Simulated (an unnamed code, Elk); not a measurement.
ZrRh: Fourier components of the all-electron density

```yaml
crystal:
  lattice:
    - [3.28272, 0.00000, 0.00000]
    - [0.00000, 3.28272, 0.00000]
    - [0.00000, 0.00000, 3.28272]
  atoms:
    - { symbol: Zr, position: [0.50000, 0.50000, 0.50000] }
    - { symbol: Rh, position: [0.00000, 0.00000, 0.00000] }
```

Atoms are numbered in the order listed.

The conventional cell has a = 3.283 Å, b = 3.283 Å, c = 3.283 Å, α = 90.00°, β = 90.00°, γ = 90.00°. Zr (atom 1) has 8 Rh at 2.84 Å as nearest neighbours. Rh (atom 2) is surrounded by 8 Zr at 2.84 Å.

Structure from Materials Project entry mp-2808 (possibly hypothetical), not relaxed further.

Spin polarisation is left out, and whether a magnetic state lies lower isn't shown here.

Level of theory: DFT, PBE, all-electron APW+lo, Dirac cores, scalar-relativistic bands in Elk 11.2.3 with local patches.

Sampling and basis: a Γ-centred 9×9×9 k mesh, Fermi–Dirac smearing of 0.0816 eV, R·Kmax = 8 on the mean sphere radius, lmax = 10, no spin polarisation; the unnamed code's LAPW agrees with Elk's plain run of this crystal in finding no gap (where the two part, Elk's levels and gaps are left out).

|F| is in electrons for the cell listed above (2 atoms), for atoms at rest (no thermal factor, no anomalous dispersion); h k l refer to that cell's reciprocal vectors, one member of each set of equal d and |F|.

| h k l | count | d (Å) | sin θ/λ (1/Å) | F modulus (e) |
| --- | --- | --- | --- | --- |
| 1 0 0 | 6 | 3.2827 | 0.152 | 5.22 |
| 0 1 -1 | 12 | 2.3212 | 0.215 | 65.52 |
| 1 1 -1 | 8 | 1.8953 | 0.264 | 3.77 |
| 2 0 0 | 6 | 1.6414 | 0.305 | 57.25 |
| 1 0 2 | 24 | 1.4681 | 0.341 | 3.14 |
| 1 1 2 | 24 | 1.3402 | 0.373 | 51.99 |
| 0 2 -2 | 12 | 1.1606 | 0.431 | ? |
| 1 2 -2 | 24 | 1.0942 | 0.457 | 2.52 |
| 0 3 0 | 6 | 1.0942 | 0.457 | 2.49 |
| 3 0 -1 | 24 | 1.0381 | 0.482 | 45.07 |
| 3 1 1 | 24 | 0.9898 | 0.505 | 2.33 |
| 2 -2 2 | 8 | 0.9476 | 0.528 | 42.79 |
| 2 3 0 | 24 | 0.9105 | 0.549 | ? |
| 1 -2 -3 | 48 | 0.8773 | 0.570 | 40.80 |
| 0 4 0 | 6 | 0.8207 | 0.609 | 39.07 |
| 2 -2 -3 | 24 | 0.7962 | 0.628 | 2.16 |
| 4 0 1 | 24 | 0.7962 | 0.628 | 2.13 |
| 4 1 -1 | 24 | 0.7737 | 0.646 | 37.64 |
| 3 3 0 | 12 | 0.7737 | 0.646 | 37.67 |
| 3 3 1 | 24 | 0.7531 | 0.664 | ? |

**Question.** Fill in the row 2 3 0.

**Answer.** |F| = 2.23 e.

**Question.** Fill in the row 0 2 -2.

**Answer.** |F| = 48.10 e.

**Question.** Fill in the row 3 3 1.

**Answer.** |F| = 2.17 e.

**Question.** What is F(000)?

**Answer.** The number of electrons in the cell, 85.

Wall times with 2 atoms in the input: unnamed code, 15 s, ran on one thread (processor not recorded). The unnamed code was a development build.
